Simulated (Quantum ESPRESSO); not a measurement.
B2W:

```xyz
3
Lattice="3.0200 0.0000 0.0000 -1.5100 2.6154 0.0000 0.0000 0.0000 3.0500" Properties=species:S:1:pos:R:3 pbc="T T T"
W     0.0000    0.0000    0.0000
B     1.5100    0.8718    1.5250
B     0.0000    1.7436    1.5250
```

Base run:

```yaml
Program: Quantum ESPRESSO 7.5
Functional: LDA
Potentials_or_basis: GBRV 1.5 LDA
Cutoff: 762 eV
Density_cutoff: 6095 eV
k_mesh: 10 × 10 × 9
Occupations: fermi-dirac, width 0.05 eV
Spin: no spin polarisation
```

Its results: band gap on the k mesh none (metal or under the smearing width); pressure 23.7 GPa.

**Question.** The run is repeated on the same cell with these changes: functional from LDA to PBEsol; potentials or basis from GBRV 1.5 LDA to GBRV 1.5 PBEsol. What comes out?

**Answer.** Band gap on the k mesh none (metal or under the smearing width); pressure 30.5 GPa.

Caveats: so large a pressure means that the cell lies far from this level's equilibrium, or that cutoff or potentials fall short (some runs); spin-orbit coupling is left out, which moves the levels of the heavy elements (some runs); the pressure on the cell as given is tens of GPa (some runs).

Wall-clock times with 3 atoms in the input: PBEsol single point, 14 s; LDA band structure, 23 s. They ran on 2 MPI ranks of Arm Neoverse V1. This isn't a like-for-like benchmark. The hosts were shared with other jobs, which can slow a run.
